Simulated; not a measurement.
The system is SrHfN2.

```
CELL_PARAMETERS angstrom
1.67836 0.96900 5.92203
-1.67836 0.96900 5.92203
0.00000 -1.93801 5.92203
ATOMIC_POSITIONS crystal
Hf 0.50000 0.50000 0.50000
Sr 0.00000 0.00000 0.00000
N 0.76737 0.76737 0.76737
N 0.23263 0.23263 0.23263
```

The cell comes from a database or a generator and needn't be the stable form of this composition.

- Program: an electronic-structure code
- Task: single point
- Functional: PBE
- Potentials or basis: built-in PAW
- Cutoff: 420 eV (not typed: the program's choice for these potentials)
- k mesh: 9 × 9 × 9
- Occupations: fermi-dirac, width 0.05 eV
- Spin: no spin polarisation

On this cell: pressure 0.3 GPa; largest force 0.120 eV/Å; band gap on the k mesh 0.37 eV, indirect (least direct gap 0.95 eV).

The same run follows on a disturbed copy (atoms moved at random, drawn with an rms of 0.05 Å):

```
Hf Sr N
1.0
     1.67836    0.96900    5.92203
    -1.67836    0.96900    5.92203
     0.00000   -1.93801    5.92203
Hf Sr N
1 1 2
Direct
  0.48048 0.50773 0.51036
  0.01121 0.99140 0.99604
  0.76554 0.77380 0.76147
  0.24163 0.22115 0.23023
```

Task: What changes?

Result: The energy moves by +4.5 meV/atom; pressure 0.9 GPa; largest force 0.455 eV/Å; band gap on the k mesh 0.41 eV, indirect (least direct gap 0.97 eV).

Forces in eV/Å, atoms in the order of the input:
```
Hf   0.151  0.060 -0.118
Sr  -0.149 -0.062  0.016
N    0.217 -0.066 -0.291
N   -0.218  0.068  0.393
```

Stress tensor (GPa, compression positive):
```
 0.97  0.18 -0.74
 0.18  0.99  0.26
-0.74  0.26  0.86
```

Caveats: odd divisions of the mesh miss points on the zone boundary, where band edges often lie, so the gap on the mesh can be too wide; spin-orbit coupling is left out, which moves the levels of the heavy elements.

A k mesh can miss the band edges.

Time and hardware: of two timed runs behind this (PBE single point; inputs of 4 atoms), the shorter took 5 s of wall time and the longer 46 s, on 2 threads of Intel Xeon at 2.7 GHz. Launch command: `dft run input.yaml --threads 2 --pin off --max-ram 5120MiB --backend cpu --events-out ev --progress --plain --runs-dir out`. The hosts were shared, and the program was a development build.
